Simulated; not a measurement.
Input file:

```yaml
crystal:
  lattice:
    - [2.6412871696, -3.5744951647, -0.0467088594]
    - [2.6412871696, 3.5744951647, -0.0467088594]
    - [-1.0198969931, 0.0, 4.0999466961]
  atoms:
    - { symbol: C, position: [0.5753007965, 0.5753007965, 0.2621498561] }
    - { symbol: S, position: [0.3098700237, 0.3098700237, 0.9989292678] }
    - { symbol: O, position: [0.7906401798, 0.7906401798, 0.4221998761] }
basis:
  ecutwfc: 420
kpoints:
  mp_grid: { grid: [6, 6, 6] }
hamiltonian:
  xc: lda
scf:
  occupations: { method: gaussian, width: 0.02 }
output:
  forces: true
  stress: true
  eigenvalues: true
  populations: true
```

Launched with
```bash
dft run input.yaml --threads 1 --pin off --max-ram 1331MiB --backend cpu --events-out ev --progress --plain --runs-dir out
```

These are results of an electronic-structure code, DFT LDA, scalar-relativistic, plane waves, PAW, not measurements.

Abridged output:

```
Pseudopotentials: kind: paw
Pseudopotential: C, paw, valence charge 4, recommended cutoff 420 eV (normal)
Pseudopotential: S, paw, valence charge 6, recommended cutoff 420 eV (normal)
Pseudopotential: O, paw, valence charge 6, recommended cutoff 420 eV (normal)
Functional definition: SPW92
Crystal: 3 atoms, lattice volume = 77.077 Å³
Basis set: ecut = 420 eV, 1503 PW (Γ)
Bands: 12, of which v1, the nominal top of the filled ones, is band 8 counted from 1 (7 counted from 0)
Symmetry: 2 space group operations
Space group: Cm (ITA 8), of the structure as read, at distance tolerance 4.3e-5 Å
k-points: 68 of 216 (time reversal used)
Initial density: superposition of atomic densities (neutral atoms: chi_scale 0, normalization atom), corrected by the library's trained network
Initial wavefunctions: pseudopotential atomic-orbital guess
Functional: x = slater, c = lda
SCF iter   1: F=—  HF=-1666.142355 eV  |F-HF|=—  |Δ(HF+E_count)|=         —  Δρ=6.43e-3  dr2=4.02e-2  ethr=1.77e-3  ⟨swp⟩=6.0  Hψ=5970  notcnv=0
SCF iter   2: F=—  HF=-1666.140963 eV  |F-HF|=—  |Δ(HF+E_count)|=   1.39e-3  Δρ=5.33e-3  dr2=3.35e-2  ethr=2.51e-4  ⟨swp⟩=3.0  Hψ=2116  notcnv=0
SCF iter   3: F=—  HF=-1666.133977 eV  |F-HF|=—  |Δ(HF+E_count)|=   6.99e-3  Δρ=1.96e-3  dr2=2.07e-3  ethr=2.09e-4  ⟨swp⟩=2.5  Hψ=1395  notcnv=0
SCF iter   4: F=—  HF=-1666.133771 eV  |F-HF|=—  |Δ(HF+E_count)|=   2.06e-4  Δρ=1.00e-3  dr2=8.21e-4  ethr=1.30e-5  ⟨swp⟩=2.0  Hψ=1601  notcnv=0
SCF iter   5: F=—  HF=-1666.133579 eV  |F-HF|=—  |Δ(HF+E_count)|=   1.92e-4  Δρ=1.93e-4  dr2=1.88e-5  ethr=5.13e-6  ⟨swp⟩=2.5  Hψ=1283  notcnv=0
SCF iter   6: F=—  HF=-1666.133580 eV  |F-HF|=—  |Δ(HF+E_count)|=   9.75e-7  Δρ=4.92e-5  dr2=1.22e-6  ethr=1.17e-7  ⟨swp⟩=1.5  Hψ=1067  notcnv=0
SCF iter   7: F=-1666.133580 eV  HF=-1666.133580 eV  |F-HF|=1.99e-8  |Δ(HF+E_count)|=   7.64e-8  Δρ=1.33e-5  dr2=7.37e-8  ethr=6.25e-10  ⟨swp⟩=3.5  Hψ=3595  notcnv=0
SCF 1 converged in 7 iterations: F = -1666.133580 eV  dr2 = 7.37e-8
SCF converged after 7 iterations
Free energy (F): -1666.133580 eV
Harris-Foulkes:  -1666.133580 eV  (|F-HF|=1.99e-8)
Internal energy: -1666.133580 eV  (E = F + TS)
E sigma→0 (E₀):  -1666.133580 eV
Fermi energy:    0.291553 eV
--- Per-component energies (eV) ---
  E_band       = -140.926288
  E_kinetic    = 364.839684
  E_local      = -1063.091149  (includes V_loc(G=0)·N_el)
  E_nonlocal   = 109.918262
  E_hartree    = 365.338437
  E_xc         = -211.028193
  E_vxc        = -233.123469  (∫ρ·V_xc dr)
  E_paw        = -808.001052  (= ΣΔE_a)
  E_vpaw       = -50.146940  (= ΣTr[D̂ρ^β])
  E_aug_tail   = 0.002522  (compensation charges beyond the density's cutoff)
  E_ewald      = -424.425042
  E_core_change = 0.312952  (= ΣΔE_core)
  E_smearing   =  0.000000  (= −TS)
--- Forces (eV/Å), atoms counted from 1 ---
  atom   1  C      1.06983827     0.00000000    -0.37250659
  atom   2  S     -0.66448460     0.00000000    -0.04580303
  atom   3  O     -0.40515330     0.00000000     0.41847384
--- Stress (GPa, compression-positive) ---
       -0.128587       0.000000       0.886273
        0.000000      -0.838814       0.000000
        0.886276       0.000000      -0.288725
  P = ⅓ Tr σ = -0.4187 GPa (-4.187 kbar)
--- Band table (eV; the first three rows and the last of 68) ---
  k-point 0: bands = ["-23.0743", "-15.3652", "-8.4515", "-6.3605", "-6.3404", "-5.9463", "-2.1236", "-2.1218", "2.5686", "2.8840", "3.6008", "6.4705"]
  k-point 1: bands = ["-23.0718", "-15.3609", "-8.3591", "-6.4344", "-6.3572", "-6.0644", "-2.2530", "-2.1115", "2.8728", "2.9656", "3.8896", "6.4655"]
  k-point 2: bands = ["-23.0670", "-15.3522", "-8.1287", "-6.6980", "-6.3499", "-6.2597", "-2.4805", "-2.0900", "3.1369", "3.4044", "4.6843", "6.5418"]
  k-point 67: bands = ["-23.0560", "-15.3014", "-8.0046", "-6.7194", "-6.6328", "-6.4651", "-2.6421", "-2.4599", "3.5013", "3.5956", "5.9553", "6.8467"]
--- Löwdin populations: 3 sites ---
  site symbol q [e]
     0      C      3.7381
     1      S      5.8415
     2      O      6.2035
  spilling = 0.013560 (of n_electrons = 16.000000)
```

The run converged.

The cell holds molecules, and where no dispersion correction was added their binding is poorly described.

Cost: the LDA single point behind this (3 atoms in its input) took 9.7 s (wall time) on one thread (processor not recorded). The program was a development build.
